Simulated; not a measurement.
Crystal: TiSi.

```
Ti Si
1.0
     3.79895    0.00000    0.00000
     0.00000    1.80670    2.13948
     0.00000   -1.80670    2.13948
Ti Si
1 1
Cartesian
  0.0000 0.0000 0.1919
  1.8995 0.0000 2.3819
```

The cell comes from a database or a generator and needn't be the stable form of this composition.

Base run:

| Property | Result |
| --- | --- |
| Program | unnamed code |
| Functional | PBEsol |
| Potentials or basis | built-in PAW |
| Cutoff | 420 eV (not typed: the program's choice for these potentials) |
| k mesh | 7 × 10 × 10 |
| Occupations | fermi-dirac, width 0.05 eV |
| Spin | no spin polarisation |

Its results: band gap on the k mesh none (metal or under the smearing width); pressure -4.5 GPa; largest force 0.042 eV/Å.

**Question.** After a change of settings the same cell gave: band gap on the k mesh none (metal or under the smearing width); pressure -1.8 GPa; largest force 0.048 eV/Å. Which change was it?
A. hubbard terms from none to Ti d U = 2 eV; hubbard projectors from none to ortho-atomic (the default)
B. functional from PBEsol to BLYP
C. functional from PBEsol to revPBE
D. functional from PBEsol to LDA

**Answer.** A.

Caveats: the PAW data sets come from PBE, with cores solved anew for the run's functional, which leaves a small shift of forces and pressure; U without spin polarisation on a metal has little footing (some runs); the U is typed as a test and isn't derived for this compound (some runs).

Runs at the PBE level aren't shown here.

Timing: 12 timed runs behind this (inputs of 2 atoms) needed 4.5 to 14 s of wall time each (median 5.4 s), on 2 threads of Arm Neoverse V1. Of these: PBEsol+U single point (6 runs), 4.5 to 6.6 s each; PBEsol band structure, 5.4 s; BLYP band structure, 5.4 s; revPBE band structure, 6.3 s; LDA band structure, 6.7 s. Each time covers all that its run computed. The hosts were shared, and the program was a development build.
